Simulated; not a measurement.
# Mg3Si (Pmm2): further runs, part 2 of 2

Earlier steps stand in the parts before.

**5. Relaxation of cell and atoms, PBEsol, target pressure 10 GPa, at which the enthalpy is minimised**

Input file input.yaml:

```yaml
crystal:
  lattice:
    - [3.127251, 0.0, 0.0]
    - [0.0, 4.935192, 0.0]
    - [0.0, 0.0, 5.196337]
  atoms:
    - { symbol: Si, position: [0.5, 0.0, 0.164367] }
    - { symbol: Mg, position: [0.5, 0.5, 0.841382] }
    - { symbol: Mg, position: [0.0, 0.5, 0.326476] }
    - { symbol: Mg, position: [0.0, 0.0, 0.667775] }
hamiltonian:
  xc: pbesol
  pseudopotentials: { kind: paw }
kpoints:
  mp_grid: { grid: [9, 6, 5] }
scf:
  occupations: { method: fermi_dirac, width: 0.05 }
output:
  forces: true
  stress: true
  eigenvalues: true
relax:
  f_tol: 0.01
  max_steps: 40
  cell: { stress_tol: 0.05, p_target: 10.0 }
```

Potentials or basis: built-in PAW.

Run with:

```bash
$ dft run input.yaml --threads 2 --pin off --max-ram 5632MiB --backend cpu --events-out ev --progress --plain --runs-dir out
```

Output:

```text
Warning: RAYON_NUM_THREADS=2 ignored (pool sized by the plan → 2); use --threads N
Engine: dft, aarch64-unknown-linux-gnu
Pseudopotentials: kind: paw
Pseudopotential: Si, paw, valence charge 4, recommended cutoff 420 eV (normal), Si.paw
Pseudopotential: Mg, paw, valence charge 10, recommended cutoff 420 eV (normal), Mg.paw
Functional definition: PBEsol
  exchange = pbesol_x
  correlation = pbesol_c
Crystal: 4 atoms, lattice volume = 80.198 Å³
Basis set: ecut = 420 eV, 1571 PW (Γ), exchange–correlation on 48×72×72 points (8 copies of the dense FFT grid, shifted against one another)
Bands: 21, of which v1, the nominal top of the filled ones, is band 17 counted from 1 (16 counted from 0)
Symmetry: 4 space group operations
Space group: Pmm2 (ITA 25), of the structure as read, at distance tolerance 4.3e-5 Å
k-points: 60 of 270 (time reversal used)
[... 152 lines left out ...]
  k-point 1: bands = ["-66.8654", "-66.8566", "-66.5903", "-33.8270", "-33.8160", "-33.7931", "-33.7923", "-33.7832", "-33.7719", "-33.5340", "-33.5331", "-33.4991", "-1.7839", "2.5782", "5.0039", "5.5980", "7.2157", "8.8425", "9.9415", "13.0128", "13.6775"]
  k-point 2: bands = ["-66.8653", "-66.8566", "-66.5903", "-33.8265", "-33.8132", "-33.7930", "-33.7928", "-33.7830", "-33.7720", "-33.5371", "-33.5331", "-33.4993", "-1.4827", "1.4785", "5.3173", "6.3924", "7.6583", "7.7265", "10.5006", "13.3197", "15.0057"]
  k-point 59: bands = ["-66.8587", "-66.8509", "-66.5841", "-33.8548", "-33.8441", "-33.8193", "-33.8083", "-33.7889", "-33.7792", "-33.5672", "-33.5285", "-33.5280", "2.4752", "4.8663", "5.5745", "5.9894", "6.9878", "8.3542", "8.8452", "9.3673", "13.4565"]
--- Relaxed structure (9 steps of the walk, 8 accepted, 1 SCFs on fresh bases) ---
  F+E_penalty+E_count = -6357.06598135 eV   max|allowed force component| = 2.894e-4 eV/Å   (the final SCF, on the basis selected at the relaxed cell)
  cell:  # Å, volume = 66.9722 Å³
    - [2.7950854899735393, 0.0, 0.0]
    - [0.0, 4.7301837659723045, 0.0]
    - [0.0, 0.0, 5.065488261557186]
  atoms:
    - { symbol: Si, position: [0.5, 0.0, 0.1611412107874972] }
    - { symbol: Mg, position: [0.5, 0.5000000000000001, 0.8448436128656212] }
    - { symbol: Mg, position: [0.0, 0.5000000000000001, 0.3331861716718969] }
    - { symbol: Mg, position: [0.0, 0.0, 0.6608290046749851] }
```

Wall time 52 s (2 threads of Arm Neoverse V1, shared host); peak memory 0.38 GiB.

What came out:

- Free energy: -6357.0660 eV
- Relaxed volume: 16.74 Å³/atom
- Relaxed cell: a = 2.795 Å, b = 4.730 Å, c = 5.065 Å, α = 90.00°, β = 90.00°, γ = 90.00°
- Space group after relaxing (to 0.05 Å): Pmm2 (No. 25)
- Energy change on relaxing (the enthalpy is what falls): +60.8 meV/atom
- Ionic steps: 9
- Pressure after relaxing: 10.0 GPa
- Band gap on the k mesh: none (metal or under the smearing width)

The path:
| step | energy change (eV) | largest force (eV/Å) | volume (Å³) |
| --- | --- | --- | --- |
| 1 | 0.0000 | 0.0349 | 80.20 |
| 2 | 0.1575 | 0.0623 | 69.60 |
| 3 | 0.3377 | 0.0865 | 65.99 |
| 4 | 0.3180 | 0.0524 | 65.90 |
| 5 | 0.2838 | 0.0690 | 66.36 |
| 6 | 0.2348 | 0.0237 | 67.10 |
| 7 | 0.2418 | 0.0070 | 66.99 |
| 8 | 0.2428 | 0.0003 | 66.97 |
| 9 | 0.2433 | 0.0003 | 66.97 |

Final structure:
```
Si Mg
1.0
     2.79509    0.00000    0.00000
     0.00000    4.73018    0.00000
     0.00000    0.00000    5.06549
Si Mg
1 3
Direct
  0.50000 0.00000 0.16114
  0.50000 0.50000 0.84484
  0.00000 0.50000 0.33319
  0.00000 0.00000 0.66083
```

Levels at points of the mesh, in eV from the Fermi level:
| k point | band 13 | band 14 | band 15 | band 16 | band 17 | band 18 | band 19 | band 20 | band 21 |
| --- | --- | --- | --- | --- | --- | --- | --- | --- | --- |
| (0.00, 0.00, 0.00) | -10.56 | -4.61 | -4.22 | -3.77 | -2.16 | 1.58 | 2.53 | 2.61 | 3.29 |
| (0.00, -0.50, 0.00) | -9.88 | -7.22 | -3.59 | -2.53 | -2.21 | -0.79 | 3.97 | 4.74 | 6.49 |

Caveat: the volume moved by over 15 %; the plane-wave basis is chosen anew once the cell has moved, so the energies of steps on either side of that aren't comparable; the PAW data sets come from PBE, with cores solved anew for the run's functional, which leaves a small shift of forces and pressure.

**6. Relaxation of cell and atoms, PBEsol, target pressure 20 GPa, at which the enthalpy is minimised**

input.yaml, as its differences from that of step 5:

```diff
@@ -24,2 +24,2 @@
   max_steps: 40
-  cell: { stress_tol: 0.05, p_target: 10.0 }
+  cell: { stress_tol: 0.05, p_target: 20.0 }
```

Potentials or basis: built-in PAW.

Run with:

```bash
$ dft run input.yaml --threads 2 --pin off --max-ram 5632MiB --backend cpu --events-out ev --progress --plain --runs-dir out
```

Wall time 59 s (2 threads of Arm Neoverse V1, shared host); peak memory 0.38 GiB.

Results (log left out):

```yaml
Free_energy: -6356.4989 eV
Relaxed_volume: 15.19 Å³/atom
Relaxed_cell: a = 2.711 Å, b = 4.572 Å, c = 4.903 Å, α = 90.00°, β = 90.00°, γ = 90.00°
Space_group_after_relaxing_to_0.05_Å: Pmm2 (No. 25)
Energy_change_on_relaxing_the_enthalpy_is_what_falls: +202.6 meV/atom
Ionic_steps: 9
Pressure_after_relaxing: 20.0 GPa
Band_gap_on_the_k_mesh: none (metal or under the smearing width)
```

Forces in eV/Å, atoms in the order of the input:
```
Si   0.000  0.000  0.002
Mg   0.000  0.000 -0.003
Mg   0.000  0.000  0.000
Mg   0.000  0.000  0.001
```

The path:
| step | energy change (eV) | largest force (eV/Å) | volume (Å³) |
| --- | --- | --- | --- |
| 1 | 0.0000 | 0.0349 | 80.20 |
| 2 | 0.1717 | 0.0386 | 69.32 |
| 3 | 0.8119 | 0.0668 | 61.07 |
| 4 | 0.8763 | 0.0500 | 60.40 |
| 5 | 0.8133 | 0.0343 | 60.78 |
| 6 | 0.8046 | 0.0326 | 60.81 |
| 7 | 0.8078 | 0.0130 | 60.78 |
| 8 | 0.8096 | 0.0027 | 60.77 |
| 9 | 0.8104 | 0.0027 | 60.77 |

Final structure:
```
Si Mg
1.0
     2.71071    0.00000    0.00000
     0.00000    4.57187    0.00000
     0.00000    0.00000    4.90335
Si Mg
1 3
Direct
  0.50000 0.00000 0.16102
  0.50000 0.50000 0.84460
  0.00000 0.50000 0.33412
  0.00000 0.00000 0.66025
```

Levels at points of the mesh, in eV from the Fermi level:
```csv
k point,band 14,band 15,band 16,band 17,band 18,band 19,band 20,band 21
"(0.00, 0.00, 0.00)",-4.73,-4.53,-4.05,-2.21,1.66,2.54,2.93,3.57
"(0.00, -0.50, 0.00)",-7.66,-3.86,-2.54,-2.35,-0.82,4.34,5.02,7.10
```

Caveat: the volume moved by over 15 %; the plane-wave basis is chosen anew once the cell has moved, so the energies of steps on either side of that aren't comparable; the PAW data sets come from PBE, with cores solved anew for the run's functional, which leaves a small shift of forces and pressure.

**7. Relaxation of cell and atoms, PBEsol, target pressure 30 GPa, at which the enthalpy is minimised**

input.yaml, as its differences from that of step 6:

```diff
@@ -21,2 +21,6 @@
   eigenvalues: true
+  write_density: true
+  write_potential: true
+  elf: true
+  volumetric_format: npy
 relax:
@@ -24,2 +28,2 @@
   max_steps: 40
-  cell: { stress_tol: 0.05, p_target: 20.0 }
+  cell: { stress_tol: 0.05, p_target: 30.0 }
```

Potentials or basis: built-in PAW.

Run with:

```bash
$ dft run input.yaml --threads 2 --pin off --max-ram 5632MiB --backend cpu --events-out ev --progress --plain --runs-dir out
```

Output:

```text
Warning: RAYON_NUM_THREADS=2 ignored (pool sized by the plan → 2); use --threads N
[... 7 set-up lines as earlier in the session ...]
Crystal: 4 atoms, lattice volume = 80.198 Å³
Basis set: ecut = 420 eV, 1571 PW (Γ), exchange–correlation on 48×72×72 points (8 copies of the dense FFT grid, shifted against one another)
Bands: 21, of which v1, the nominal top of the filled ones, is band 17 counted from 1 (16 counted from 0)
[... 2 set-up lines as earlier in the session ...]
k-points: 60 of 270 (time reversal used)
[... 10 set-up lines as earlier in the session ...]
SCF iter   1: F=—  HF=-6357.312066 eV  |F-HF|=—  |Δ(HF+E_count)|=         —  Δρ=2.04e-3  dr2=3.77e-3  ethr=1.77e-3  ⟨swp⟩=5.8  Hψ=5906  notcnv=0
preconditioner: auto → Kerker (q_TF=auto, 2.365 Å⁻¹)  [metal: Δε(μ)=0.009 eV  Ē_g=5.984 eV  σ=0.050 eV  W_gap=0.04  n_scr=14 (ndim 8)  ℏωp=13.1 eV  f_vac=0.000  D(μ)=2.12/eV (n_scr^D=10)]
SCF iter   2: F=—  HF=-6357.309647 eV  |F-HF|=—  |Δ(HF+E_count)|=   2.42e-3  Δρ=9.62e-4  dr2=1.09e-3  ethr=1.11e-5  ⟨swp⟩=2.6  Hψ=2751  notcnv=0
SCF iter   3: F=—  HF=-6357.309341 eV  |F-HF|=—  |Δ(HF+E_count)|=   3.06e-4  Δρ=2.59e-4  dr2=1.33e-4  ethr=3.21e-6  ⟨swp⟩=2.0  Hψ=2136  notcnv=0
SCF iter   4: F=—  HF=-6357.309309 eV  |F-HF|=—  |Δ(HF+E_count)|=   3.17e-5  Δρ=1.13e-4  dr2=2.01e-5  ethr=3.92e-7  ⟨swp⟩=2.0  Hψ=2146  notcnv=0
SCF iter   5: F=—  HF=-6357.309263 eV  |F-HF|=—  |Δ(HF+E_count)|=   4.60e-5  Δρ=3.40e-5  dr2=1.15e-6  ethr=5.90e-8  ⟨swp⟩=2.0  Hψ=1745  notcnv=0
[... 105 lines left out ...]
Harris-Foulkes:  -6355.838270 eV  (|F-HF|=0.00e0)
Internal energy: -6355.831989 eV  (E = F + TS)
E sigma→0 (E₀):  -6355.835130 eV
Entropy (-TS):   -0.006280 eV (-1.570 meV/atom)
Fermi energy:    10.628896 eV
--- Per-component energies (eV) ---
  E_band       = -894.288886
  E_kinetic    = 279.375496
  E_local      = -4518.675205  (includes V_loc(G=0)·N_el)
  E_nonlocal   = 315.891167
  E_hartree    = 1635.249103
  E_xc         = -147.469190
  E_vxc        = -167.335261  (∫ρ·V_xc dr)
  E_paw        = -1338.431107  (= ΣΔE_a)
  E_vpaw       = -74.043308  (= ΣTr[D̂ρ^β])
  E_aug_tail   = 0.000002  (compensation charges beyond the density's cutoff)
  E_ewald      = -2581.980402
  E_core_change = 0.208147  (= ΣΔE_core)
  E_smearing   = -0.006280  (= −TS)
  E_closure    = -0.000000  (closes the sum)
  Σ components = -6355.838270   (vs F -6355.838270, Δ=0.00e0)
--- Forces (eV/Å), atoms counted from 1 ---
  atom   1  Si     0.00000000     0.00000000    -0.00104884
  atom   2  Mg     0.00000000     0.00000000     0.00100512
  atom   3  Mg     0.00000000     0.00000000    -0.00004344
  atom   4  Mg     0.00000000     0.00000000     0.00008767
  max |Σ_I F_I| component: 5.05e-7 eV/Å
--- Stress (GPa, compression-positive) ---
       29.999092       0.000000       0.000000
        0.000000      29.984680       0.000000
        0.000000       0.000000      29.992737
  P = ⅓ Tr σ = 29.9922 GPa (299.922 kbar)
--- Band table (eV; the first three rows and the last of 60) ---
  k-point 0: bands = ["-64.6993", "-64.6823", "-64.4185", "-31.6832", "-31.6692", "-31.6209", "-31.6143", "-31.5946", "-31.5754", "-31.3561", "-31.3533", "-31.3042", "-0.9287", "5.8099", "5.8671", "6.3677", "8.3789", "12.3574", "13.1769", "13.8150", "14.3936"]
  k-point 1: bands = ["-64.6991", "-64.6824", "-64.4186", "-31.6822", "-31.6641", "-31.6206", "-31.6154", "-31.5942", "-31.5756", "-31.3591", "-31.3561", "-31.3044", "-0.7525", "3.9850", "6.5209", "7.4867", "9.0983", "10.7729", "12.3974", "15.3085", "16.2787"]
  k-point 2: bands = ["-64.6989", "-64.6825", "-64.4187", "-31.6806", "-31.6555", "-31.6200", "-31.6171", "-31.5936", "-31.5758", "-31.3689", "-31.3560", "-31.3048", "-0.3786", "2.7120", "6.8517", "8.4467", "9.5513", "9.6347", "12.8978", "15.9555", "18.0969"]
  k-point 59: bands = ["-64.6849", "-64.6712", "-64.4064", "-31.7208", "-31.7038", "-31.6713", "-31.6472", "-31.6069", "-31.5927", "-31.4166", "-31.3515", "-31.3498", "4.1990", "6.4960", "7.2173", "7.6661", "8.8016", "10.2806", "10.8237", "11.4127", "16.1688"]
--- Relaxed structure (9 steps of the walk, 8 accepted, 1 SCFs on fresh bases) ---
  F+E_penalty+E_count = -6355.83826979 eV   max|allowed force component| = 1.049e-3 eV/Å   (the final SCF, on the basis selected at the relaxed cell)
  cell:  # Å, volume = 56.4898 Å³
    - [2.648484326390302, 0.0, 0.0]
    - [0.0, 4.458211378617577, 0.0]
    - [0.0, 0.0, 4.784226020150764]
  atoms:
    - { symbol: Si, position: [0.5, 0.0, 0.16113061807541937] }
    - { symbol: Mg, position: [0.5, 0.5, 0.8442592758290036] }
    - { symbol: Mg, position: [0.0, 0.5, 0.3345813452920117] }
    - { symbol: Mg, position: [0.0, 0.0, 0.6600287608035652] }
```

rho_z.tsv:

```text
# z_ang	rho[e/angstrom^3]
# format = dft-planar-average/11
# lattice	2.648484326	0.000000000	0.000000000
# lattice	0.000000000	4.458211379	0.000000000
# lattice	0.000000000	0.000000000	4.784226020
# sites	4
# site	14	1.324242163	0.000000000	0.770885296
# site	12	1.324242163	2.229105689	4.039127195
# site	12	0.000000000	2.229105689	1.600712778
# site	12	0.000000000	0.000000000	3.157726771
0.000000	2.264081e-1
0.149507	2.319905e-1
0.299014	2.379808e-1
0.448521	2.409527e-1
0.598028	2.427728e-1
0.747535	2.470439e-1
[... 24 lines left out ...]
4.485212	3.864065e-1
4.634719	2.504981e-1
```

v_z.tsv:

```text
# z_ang	v_es[eV]	v_tot[eV]
# format = dft-planar-average/11
# xc	pbesol
# density_cutoff_ev	1680
# datasets	Si=:simpson_from_first_knot:soft:shift=-540422	Mg=:simpson_from_first_knot:soft:shift=-930636
# lattice	2.648484326	0.000000000	0.000000000
# lattice	0.000000000	4.458211379	0.000000000
# lattice	0.000000000	0.000000000	4.784226020
# sites	4
# site	14	1.324242163	0.000000000	0.770885296
# site	12	1.324242163	2.229105689	4.039127195
# site	12	0.000000000	2.229105689	1.600712778
# site	12	0.000000000	0.000000000	3.157726771
0.000000	6.713129e0	-3.186361e0
0.149507	5.738924e0	-4.340408e0
0.299014	4.092157e0	-6.301549e0
0.448521	2.334392e0	-8.413715e0
0.598028	8.020216e-1	-1.023291e1
0.747535	-2.665353e-1	-1.142414e1
[... 24 lines left out ...]
4.485212	5.089688e0	-4.866199e0
4.634719	6.454781e0	-3.419770e0
```

Wall time 58 s (2 threads of Arm Neoverse V1, shared host); peak memory 0.38 GiB.

What came out:

| Item | Value |
| --- | --- |
| Free energy | -6355.8383 eV |
| Relaxed volume | 14.12 Å³/atom |
| Relaxed cell | a = 2.648 Å, b = 4.458 Å, c = 4.784 Å, α = 90.00°, β = 90.00°, γ = 90.00° |
| Space group after relaxing (to 0.05 Å) | Pmm2 (No. 25) |
| Energy change on relaxing (the enthalpy is what falls) | +367.7 meV/atom |
| Ionic steps | 9 |
| Pressure after relaxing | 30.0 GPa |
| Band gap on the k mesh | none (metal or under the smearing width) |

Step by step:
```tsv
step	energy change (eV)	largest force (eV/Å)	volume (Å³)
1	0.0000	0.0349	80.20
2	0.1784	0.0355	69.18
3	0.9411	0.0948	60.11
4	1.7216	0.0682	55.30
5	1.5335	0.0581	56.19
6	1.4656	0.0107	56.51
7	1.4682	0.0033	56.50
8	1.4700	0.0011	56.49
9	1.4710	0.0010	56.49
```

Final structure:
```cif
data_structure
_symmetry_space_group_name_H-M 'P 1'
_symmetry_Int_Tables_number 1
_cell_length_a 2.6485
_cell_length_b 4.4582
_cell_length_c 4.7842
_cell_angle_alpha 90.000
_cell_angle_beta 90.000
_cell_angle_gamma 90.000
_cell_volume 56.49
loop_
_atom_site_label
_atom_site_type_symbol
_atom_site_fract_x
_atom_site_fract_y
_atom_site_fract_z
_atom_site_occupancy
Si1 Si 0.50000 0.00000 0.16113 1
Mg1 Mg 0.50000 0.50000 0.84426 1
Mg2 Mg 0.00000 0.50000 0.33458 1
Mg3 Mg 0.00000 0.00000 0.66003 1
```

Caveat: the volume moved by over 15 %; the plane-wave basis is chosen anew once the cell has moved, so the energies of steps on either side of that aren't comparable; the PAW data sets come from PBE, with cores solved anew for the run's functional, which leaves a small shift of forces and pressure.

**8. Summary**

| cell | target pressure (GPa) | gap on the mesh (eV) | pressure (GPa) |
| --- | --- | --- | --- |
| relaxed | 0 | none | 0.0 |
| relaxed to 2 GPa | 2 | none | 2.0 |
| relaxed to 5 GPa | 5 | none | 5.0 |
| relaxed to 10 GPa | 10 | none | 10.0 |
| relaxed to 20 GPa | 20 | none | 20.0 |
| relaxed to 30 GPa | 30 | none | 30.0 |

Alike in all rows: task relaxation of cell and atoms; level PBEsol; potentials or basis built-in PAW; no spin polarisation; k mesh 9 × 6 × 5; cutoff (eV) 420; smearing fermi-dirac 0.05 eV.

Caveats: the plane-wave basis is chosen anew once the cell has moved, so the energies of steps on either side of that aren't comparable; the PAW data sets come from PBE, with cores solved anew for the run's functional, which leaves a small shift of forces and pressure; the volume moved by over 15 % (some runs).

Absolute energies hang on the potentials; compare differences alone.
